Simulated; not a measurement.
Runs of the program on P. It takes space group R-3m (No. 166, trigonal). The conventional cell has a = 3.451 Å, b = 3.451 Å, c = 9.389 Å, α = 90.00°, β = 90.00°, γ = 120.00°. P (site symmetry 3m) has 3 P at 2.29 Å as nearest neighbours. This isn't the form of P at room conditions, which is orthorhombic.

```tsv
task	level	potentials or basis	spin	cell	cutoff (eV)	smearing	basis error allowed	gap on the mesh (eV)	pressure (GPa)	largest force (eV/Å)
single point	PBEsol	all-electron LAPW, scalar-relativistic	off	as given	220	gaussian 0.1 eV	0.001 eV/atom	none	-1.8	(a)
single point	r2SCAN	all-electron LAPW, scalar-relativistic	collinear, ferromagnetic start	as given	219	tetrahedron	0.001 eV/atom	none	(c)	0.01
electric field gradients	LDA	all-electron PAW datasets made for the crystal	off	atoms moved at random, drawn with an rms of 0.1 Å	240	gaussian 0.05 eV	-	none	-3.8	0.41
band structure	PBEsol	all-electron LAPW, scalar-relativistic	off	atoms moved at random, drawn with an rms of 0.15 Å	205	gaussian 0.05 eV	0.001 eV/atom	-	(b)	0.83
```

Alike in all rows: k mesh 9 × 9 × 9.

**Question.** Estimate the missing entries.

**Answer.** (a) 0.26; (b) -7.9; (c) 1.0.

Caveats: with tetrahedron occupations forces and stress needn't match the slope of the energy (some runs); the starting moments weren't kept (some runs).

A gap of «none» marks a metal or a gap under the smearing width.

The runs don't all hold the same shells in valence.

Runs at the PBE level aren't shown here.

Cost: 4 timed runs behind this (inputs of 2 atoms) took 8.1 to 34 s of wall time each, on one thread of Intel Xeon at 2.7 GHz. For example: PBEsol single point, 8.1 s; r2SCAN single point, 28 s; PBEsol band structure, 34 s. The times give a sense of scale, and aren't a controlled comparison. The hosts were shared, so the times are rough. The program was a development build.
